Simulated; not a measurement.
Input and command of a plane-wave DFT calculation:

```yaml
crystal:
  lattice:
    - [3.8960751457, 3.8960751457, 5.5019999399]
    - [3.8960751457, -3.8960751457, -5.5019999399]
    - [-3.8960751457, 3.8960751457, -5.5019999399]
  atoms:
    - { symbol: Al, position: [0.5, 0.5, 0.5] }
    - { symbol: Al, position: [0.5, 0.0, 0.0] }
    - { symbol: Al, position: [0.0, 0.0, 0.5] }
    - { symbol: Al, position: [0.0, 0.5, 0.0] }
    - { symbol: Ga, position: [0.0, 0.5, 0.5] }
    - { symbol: Ga, position: [0.0, 0.0, 0.0] }
    - { symbol: Ga, position: [0.5, 0.0, 0.5] }
    - { symbol: Ga, position: [0.5, 0.5, 0.0] }
    - { symbol: P, position: [0.75, 0.3744217232, 0.1244217232] }
    - { symbol: P, position: [0.25, 0.3744217232, 0.6244217232] }
    - { symbol: P, position: [0.25, 0.8744217232, 0.1244217232] }
    - { symbol: P, position: [0.25, 0.3755782768, 0.1255782768] }
    - { symbol: P, position: [0.25, 0.8755782768, 0.6255782768] }
    - { symbol: P, position: [0.75, 0.8755782768, 0.1255782768] }
    - { symbol: P, position: [0.75, 0.3755782768, 0.6255782768] }
basis:
  ecutwfc: 420
kpoints:
  mp_grid: { grid: [4, 4, 4] }
hamiltonian:
  xc: pbe
scf:
  occupations: { method: gaussian, width: 0.05 }
output:
  forces: true
  stress: true
  eigenvalues: true
  write_density: true
  write_potential: true
  elf: true
  volumetric_format: npy
relax:
  adjacent_minimum: "off"
  f_tol: 0.02
  max_steps: 50
```

```bash
dft run input.yaml --threads 4 --pin off --max-ram 9216MiB --backend cpu --events-out ev --progress --plain --runs-dir out
```

Processor: Arm Neoverse V1, 4 threads, on a host shared with other jobs.

Q: Estimate time, memory and problem size.

A: About 2 min on 4 threads of Arm Neoverse V1, on a shared host, peak memory 0.99 GiB. It solves 65 bands at 18 k points (the mesh reduced by the symmetry that the task leaves, which can be less than the crystal's) with about 6463 plane waves, in 58 SCF iterations over 9 ionic steps.
